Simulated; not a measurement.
Alloying AlAs with Ga

The calculation used DFT PBE, scalar-relativistic, plane waves, PAW. (420 eV cutoff, 6×6×6 k-mesh, Gaussian smearing of 0.01 eV, no spin polarisation)

The relaxed crystal:

```
Al As
1.0
     5.72791    0.00000    0.00000
     0.00000   -5.72791    0.00000
     0.00000    0.00000   -5.72791
Al As
4 4
Direct
  0.00000 0.00000 0.00000
  0.50000 0.50000 0.00000
  0.50000 0.00000 0.50000
  0.00000 0.50000 0.50000
  0.75000 0.75000 0.75000
  0.25000 0.25000 0.75000
  0.25000 0.75000 0.25000
  0.75000 0.25000 0.25000
```

Ga takes some of the 4 Al sites (atoms counted from 1 in the order above); cell and atoms are relaxed within the symmetry of each ordered start. The mixing energy is per mixed site over the two end members in this structure and cell, which needn't be the stable phases, so a gain doesn't show that the mixture is stable. These are small ordered cells, not random alloys. Gaps are Kohn–Sham gaps over the whole zone.

```tsv
x(Ga)	sites with Ga	ΔH_mix (meV/site)	V (Å³/atom)	excess V (%)	space group	gap (eV)
0.000	none	0.0	23.49	0.00	F-43m (216)	1.50
0.250	1	?	?	?	?	?
0.500	1 3	7.4	23.61	0.08	P-4m2 (115)	0.86
0.750	1 3 4	?	?	?	?	?
1.000	all	0.0	23.69	0.00	F-43m (216)	0.17
```

(1) Fill in the row with Ga on sites 1.

(2) Fill in the row with Ga on sites 1 3 4.

Answers

(1) ΔH_mix 5.4 meV/site; V 23.55 Å³/atom; excess V 0.05 %; space group P-43m (215); gap 1.03 eV.

(2) ΔH_mix 5.8 meV/site; V 23.65 Å³/atom; excess V 0.07 %; space group P-43m (215); gap 0.54 eV.

Cost: 5 runs of about 6 core-minutes in all, on Intel Xeon Platinum 8259CL (Skylake/Cascade Lake) (shared hosts).